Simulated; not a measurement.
# Si (Fd-3m): settings compared, part 2 of 3

### Step 4. Optical spectrum, PBEsol-PBE, collinear spin, ferromagnetic start

Input file input.yaml:

```yaml
crystal:
  lattice: { a: 3.8492788627, b: 3.8492788627, c: 3.8492788627, alpha: 60.0, beta: 60.0, gamma: 60.0 }
  atoms:
    - { symbol: Si, position: [0.5, 0.5, 0.5], spin: 0.5 }
    - { symbol: Si, position: [0.75, 0.75, 0.75], spin: 0.5 }
kpoints:
  mp_grid: { grid: [8, 8, 8] }
scf:
  occupations: { method: fermi_dirac, width: 0.1 }
hamiltonian:
  xc: { exchange: pbesol, correlation: pbe }
  pseudopotentials: { kind: all_electron, lapw: { basis_error: 0.001 } }
magnetization:
  spin_polarized: true
output:
  eigenvalues: true
  optics:
    e_range: [0, 10]
    de: 0.1
    sigma: 0.15
    nscf_kmesh: { grid: [12, 12, 12] }
```

Potentials or basis: all-electron LAPW, scalar-relativistic.

Command:

```bash
$ dft run input.yaml --threads 1 --pin off --max-ram 2560MiB --backend cpu --events-out ev --progress --plain --runs-dir out
```

Standard output:

```text
Warning: RAYON_NUM_THREADS=1 ignored (pool sized by the plan → 1); use --threads N
LAPW: plane waves up to 7.562 Å⁻¹, error target 1.0e-3 eV per atom; small_component_spin mean_spin; Si in spheres of 1.179 Å, 12 of its electrons in bands, Dirac shells [] (how accurate: hamiltonian.pseudopotentials.lapw.basis_error, Limitations)
Engine: dft, aarch64-unknown-linux-gnu
Pseudopotentials: kind: all_electron
Pseudopotential: Si, LAPW, valence charge 12, lapw/all_electron/scalar/gaussian/Si, Koelling and Harmon's equation, gaussian nucleus
Functional definition: unnamed
  exchange = pbe_x(mu = 0.12345679012345678)
  correlation = pbe_c
Crystal: 2 atoms, lattice volume = 40.330 Å³
Basis set: ecut = 217.8417770781091 eV, 283 PW (Γ), exchange–correlation at level 2
[... 42 lines left out ...]
Entropy (-TS):   -0.002096 eV (-1.048 meV/atom)
Fermi energy:    7.560239 eV
--- Per-component energies (eV) ---
  E_band       = -1472.952968
  E_kinetic    = 15794.217056
  E_xc         = -1101.700789
  E_electrostatic = -30443.896334  (all electrons and nuclei)
  E_smearing   = -0.002096  (= −TS)
  E_closure    = 0.000000  (closes the sum)
  E_atoms      = -15739.684982  (free atoms, spherical and without spin; not in F)
  Σ components = -15751.382163   (vs F -15751.382163, Δ=0.00e0)
  Basis errors (estimates in eV, not in F): energy 4.9e-4 per atom: plane waves 4.6e-4 (2.8e-4 summed), levels above the bands 1.9e-31, relativity 3.3e-9, radial functions 2.9e-5, core shells 3.6e-14; eigenvalues (radial functions only) 7.4e-7; not estimated: angular momenta, meshes, grids; target (lapw.basis_error) 1.0e-3; muffin-tin radii Si 1.179 Å
--- Band table (eV; the first three rows and the last of 58) ---
  k-point 0 ↑: bands = ["-126.0364", "-126.0288", "-82.2705", "-82.2705", "-82.2705", "-82.2541", "-82.2541", "-82.2541", "-4.5886", "7.3738", "7.3738", "7.3738", "9.8545", "9.8545", "9.8545", "10.6311", "14.9648"]
  k-point 1 ↑: bands = ["-126.0362", "-126.0290", "-82.2707", "-82.2707", "-82.2703", "-82.2543", "-82.2539", "-82.2539", "-4.3844", "5.7550", "7.0792", "7.0792", "9.7755", "10.2836", "10.2836", "11.9846", "14.5114"]
  k-point 2 ↑: bands = ["-126.0356", "-126.0296", "-82.2712", "-82.2712", "-82.2698", "-82.2549", "-82.2534", "-82.2534", "-3.7882", "3.4187", "6.6053", "6.6053", "9.2886", "10.7947", "10.7947", "14.1531", "14.4569"]
  k-point 28 ↓: bands = ["-126.0326", "-126.0326", "-82.2730", "-82.2730", "-82.2623", "-82.2623", "-82.2516", "-82.2516", "-0.2714", "-0.2714", "3.4565", "3.4565", "11.5026", "11.5026", "12.2666", "12.2666", "17.8518"]
```

It took 64 s on 1 thread of Arm Neoverse V2, shared host; peak memory 0.43 GiB.

Results:

| Property | Result |
| --- | --- |
| Free energy | -15751.3822 eV |
| Band gap on the k mesh | 0.46 eV, indirect (least direct gap 2.48 eV) |
| Net moment | 0.00 μB per cell |
| Absolute moment | 0.00 μB per cell |

Dielectric function (mean over the directions given):
```
energy (eV)  real part  imaginary part
       0.30      14.55            0.15
       0.80      15.05            0.08
       1.30      16.48            0.00
       1.80      19.32            0.00
       2.30      27.45            0.26
       2.80      27.85           18.61
       3.30      31.27           28.70
       3.80     -18.09           25.29
       4.30       5.76           30.21
       4.80     -19.45            9.93
       5.40      -9.53            7.41
       5.90      -7.30            3.80
       6.40      -7.70            7.04
       6.90      -4.59            3.32
       7.40      -5.28            2.75
       7.90      -3.28            1.17
       8.40      -3.22            2.34
       8.90      -2.90            1.04
       9.40      -2.61            1.23
      10.00      -1.88            0.53
```

Caveat: local fields are left out; spectra need much finer meshes, so this one isn't converged; independent-particle spectra lack excitons; the starting moments weren't kept. A k mesh can miss the band edges.

### Step 5. Single point, PBE, 18.95 Å³/atom (volume scaled by 0.94)

Input file input.yaml:

```yaml
crystal:
  lattice:
    - [0.0, 2.6662876123, 2.6662876123]
    - [2.6662876123, 0.0, 2.6662876123]
    - [2.6662876123, 2.6662876123, 0.0]
  atoms:
    - { symbol: Si, position: [0.5, 0.5, 0.5] }
    - { symbol: Si, position: [0.75, 0.75, 0.75] }
kpoints:
  mp_grid: { grid: [8, 8, 8] }
scf:
  occupations: { method: fermi_dirac, width: 0.05 }
hamiltonian:
  xc: pbe
  pseudopotentials: { kind: all_electron, lapw: { basis_error: 0.0005 } }
output:
  forces: true
  stress: true
  eigenvalues: true
```

Command:

```bash
$ dft run input.yaml --threads 1 --pin off --max-ram 2560MiB --backend cpu --events-out ev --progress --plain --runs-dir out
```

Wall time 3.8 s (1 thread of Arm Neoverse V2, shared host); peak memory 0.23 GiB.

The run converged. Its results:

```yaml
Free_energy: -15784.4644 eV
Pressure: 7.9 GPa
Band_gap_on_the_k_mesh: 0.52 eV, indirect (least direct gap 2.58 eV)
```

### Step 6. Single point, PBE, 19.36 Å³/atom (volume scaled by 0.96)

input.yaml: that of step 5 with these lines changed.

```diff
@@ -2,5 +2,5 @@
   lattice:
-    - [0.0, 2.6662876123, 2.6662876123]
-    - [2.6662876123, 0.0, 2.6662876123]
-    - [2.6662876123, 2.6662876123, 0.0]
+    - [0.0, 2.6850649043, 2.6850649043]
+    - [2.6850649043, 0.0, 2.6850649043]
+    - [2.6850649043, 2.6850649043, 0.0]
   atoms:
```

Potentials or basis: all-electron LAPW, scalar-relativistic.

Command:

```bash
$ dft run input.yaml --threads 1 --pin off --max-ram 2560MiB --backend cpu --events-out ev --progress --plain --runs-dir out
```

Wall time 3.6 s (1 thread of Arm Neoverse V2, shared host); peak memory 0.22 GiB.

The run converged. Its results:

* Free energy: -15784.4981 eV
* Pressure: 5.5 GPa
* Band gap on the k mesh: 0.56 eV, indirect (least direct gap 2.57 eV)

### Step 7. Single point, PBE, 19.76 Å³/atom (volume scaled by 0.98)

input.yaml: that of step 6 with these lines changed.

```diff
@@ -2,5 +2,5 @@
   lattice:
-    - [0.0, 2.6850649043, 2.6850649043]
-    - [2.6850649043, 0.0, 2.6850649043]
-    - [2.6850649043, 2.6850649043, 0.0]
+    - [0.0, 2.7035831784, 2.7035831784]
+    - [2.7035831784, 0.0, 2.7035831784]
+    - [2.7035831784, 2.7035831784, 0.0]
   atoms:
```

Command:

```bash
$ dft run input.yaml --threads 1 --pin off --max-ram 2560MiB --backend cpu --events-out ev --progress --plain --runs-dir out
```

Wall time 3.2 s (1 thread of Arm Neoverse V2, shared host); peak memory 0.23 GiB.

The run converged. Its results:

```yaml
Free_energy: -15784.5201 eV
Pressure: 3.3 GPa
Band_gap_on_the_k_mesh: 0.59 eV, indirect (least direct gap 2.57 eV)
```

### Step 8. Single point, PBE, 20.16 Å³/atom

input.yaml: that of step 7 with these lines changed.

```diff
@@ -2,5 +2,5 @@
   lattice:
-    - [0.0, 2.7035831784, 2.7035831784]
-    - [2.7035831784, 0.0, 2.7035831784]
-    - [2.7035831784, 2.7035831784, 0.0]
+    - [0.0, 2.7218511865, 2.7218511865]
+    - [2.7218511865, 0.0, 2.7218511865]
+    - [2.7218511865, 2.7218511865, 0.0]
   atoms:
```

Command:

```bash
$ dft run input.yaml --threads 1 --pin off --max-ram 2560MiB --backend cpu --events-out ev --progress --plain --runs-dir out
```

Run time: 3.2 s. Hardware: 1 thread of Arm Neoverse V2, shared host; peak memory 0.22 GiB.

Results (log left out):

```
Free energy            : -15784.5316 eV
Pressure               : 1.3 GPa
Band gap on the k mesh : 0.63 eV, indirect (least direct gap 2.56 eV)
```

### Step 9. Single point, PBE, 20.57 Å³/atom (volume scaled by 1.02)

input.yaml: that of step 8 with these lines changed.

```diff
@@ -2,5 +2,5 @@
   lattice:
-    - [0.0, 2.7218511865, 2.7218511865]
-    - [2.7218511865, 0.0, 2.7218511865]
-    - [2.7218511865, 2.7218511865, 0.0]
+    - [0.0, 2.7398772164, 2.7398772164]
+    - [2.7398772164, 0.0, 2.7398772164]
+    - [2.7398772164, 2.7398772164, 0.0]
   atoms:
```

Potentials or basis: all-electron LAPW, scalar-relativistic.

Command:

```bash
$ dft run input.yaml --threads 1 --pin off --max-ram 2560MiB --backend cpu --events-out ev --progress --plain --runs-dir out
```

Run time: 3.2 s. Hardware: 1 thread of Arm Neoverse V2, shared host; peak memory 0.22 GiB.

It converged, with:

* Free energy: -15784.5336 eV
* Pressure: -0.5 GPa
* Band gap on the k mesh: 0.66 eV, indirect (least direct gap 2.55 eV)

### Step 10. Single point, PBE, 20.97 Å³/atom (volume scaled by 1.04)

input.yaml: that of step 9 with these lines changed.

```diff
@@ -2,5 +2,5 @@
   lattice:
-    - [0.0, 2.7398772164, 2.7398772164]
-    - [2.7398772164, 0.0, 2.7398772164]
-    - [2.7398772164, 2.7398772164, 0.0]
+    - [0.0, 2.7576691254, 2.7576691254]
+    - [2.7576691254, 0.0, 2.7576691254]
+    - [2.7576691254, 2.7576691254, 0.0]
   atoms:
```

Command:

```bash
$ dft run input.yaml --threads 1 --pin off --max-ram 2560MiB --backend cpu --events-out ev --progress --plain --runs-dir out
```

Run time: 3.2 s. Hardware: 1 thread of Arm Neoverse V2, shared host; peak memory 0.22 GiB.

It converged, with:

| Item | Value |
| --- | --- |
| Free energy | -15784.5270 eV |
| Pressure | -2.1 GPa |
| Band gap on the k mesh | 0.69 eV, indirect (least direct gap 2.53 eV) |

### Step 11. Single point, PBE, 21.37 Å³/atom (volume scaled by 1.06)

input.yaml: that of step 10 with these lines changed.

```diff
@@ -2,5 +2,5 @@
   lattice:
-    - [0.0, 2.7576691254, 2.7576691254]
-    - [2.7576691254, 0.0, 2.7576691254]
-    - [2.7576691254, 2.7576691254, 0.0]
+    - [0.0, 2.7752343705, 2.7752343705]
+    - [2.7752343705, 0.0, 2.7752343705]
+    - [2.7752343705, 2.7752343705, 0.0]
   atoms:
```

Command:

```bash
$ dft run input.yaml --threads 1 --pin off --max-ram 2560MiB --backend cpu --events-out ev --progress --plain --runs-dir out
```

Wall time 3.2 s (1 thread of Arm Neoverse V2, shared host); peak memory 0.22 GiB.

The run converged. Its results:

| Quantity | Value |
| --- | --- |
| Free energy | -15784.5128 eV |
| Pressure | -3.5 GPa |
| Band gap on the k mesh | 0.72 eV, indirect (least direct gap 2.45 eV) |

### Step 12. Band structure, Slater exchange only, collinear spin, ferromagnetic start (cell stretched)

Input file input.yaml:

```yaml
crystal:
  lattice:
    - [0.0, 2.7925800356, 2.7925800356]
    - [2.7925800356, 0.0, 2.7925800356]
    - [2.7925800356, 2.7925800356, 0.0]
  atoms:
    - { symbol: Si, position: [0.5, 0.5, 0.5], spin: 0.5 }
    - { symbol: Si, position: [0.75, 0.75, 0.75], spin: 0.5 }
  symmetry: { detect: false }
kpoints:
  mp_grid: { grid: [8, 8, 8] }
  band_path:
    path:
      - [0.0, 0.0, 0.0]
      - [0.5, 0.0, 0.5]
      - [0.5, 0.25, 0.75]
      - [0.375, 0.375, 0.75]
      - [0.0, 0.0, 0.0]
      - [0.5, 0.5, 0.5]
      - [0.625, 0.25, 0.625]
      - [0.5, 0.25, 0.75]
    npoints: 6
scf:
  occupations: { method: cold, width: 0.025 }
hamiltonian:
  xc: { exchange: slater, correlation: none }
  pseudopotentials: { kind: all_electron, datasets: crystal }
magnetization:
  spin_polarized: true
output:
  forces: true
  stress: true
  eigenvalues: true
  elf: true
  volumetric_format: npy
```

Potentials or basis: all-electron PAW datasets made for the crystal.

Command:

```bash
$ dft run input.yaml --threads 1 --pin off --max-ram 2560MiB --backend cpu --events-out ev --progress --plain --runs-dir out
```

Run time: 34 s. Hardware: 1 thread of Arm Neoverse V2, shared host; peak memory 0.59 GiB.

The run converged. Its results:

| Item | Value |
| --- | --- |
| Free energy | -15671.9916 eV |
| Pressure | -3.3 GPa |
| Band gap on the k mesh | 0.52 eV, indirect (least direct gap 2.21 eV) |
| Band gap along the path | 0.49 eV, indirect (least direct gap 2.21 eV) |
| Net moment | 0.00 μB per cell |
| Absolute moment | 0.00 μB per cell |

Levels at the corners of the path, in eV from the valence-band top:
Spin up:
```tsv
point	band 1	band 2	band 3	band 4	band 5	band 6	band 7	band 8	band 9
Γ	-11.45	0.00	0.00	0.00	2.28	2.43	2.43	2.43	7.13
X	-7.58	-7.58	-2.67	-2.67	0.63	0.63	9.26	9.26	10.60
W	-7.44	-7.44	-3.61	-3.61	4.08	4.08	4.57	4.57	9.93
K	-7.99	-7.02	-4.03	-2.27	1.09	3.88	6.99	7.45	7.47
Γ	-11.45	0.00	0.00	0.00	2.28	2.43	2.43	2.43	7.13
L	-9.30	-6.68	-1.13	-1.13	1.07	3.24	3.24	7.19	10.24
U	-7.99	-7.02	-4.03	-2.27	1.09	3.88	6.99	7.45	7.47
W	-7.44	-7.44	-3.61	-3.61	4.08	4.08	4.57	4.57	9.93
```
Spin down:
| point | band 2 | band 3 | band 4 | band 5 | band 6 | band 7 |
| --- | --- | --- | --- | --- | --- | --- |
| Γ | 0.00 | 0.00 | 0.00 | 2.28 | 2.43 | 2.43 |
| X | -7.58 | -2.67 | -2.67 | 0.63 | 0.63 | 9.26 |
| W | -7.44 | -3.61 | -3.61 | 4.08 | 4.08 | 4.57 |
| K | -7.02 | -4.03 | -2.27 | 1.09 | 3.88 | 6.99 |
| Γ | 0.00 | 0.00 | 0.00 | 2.28 | 2.43 | 2.43 |
| L | -6.68 | -1.13 | -1.13 | 1.07 | 3.24 | 3.24 |
| U | -7.02 | -4.03 | -2.27 | 1.09 | 3.88 | 6.99 |
| W | -7.44 | -3.61 | -3.61 | 4.08 | 4.08 | 4.57 |

Caveat: the starting moments weren't kept.

(Continued in part 3 of 3.)
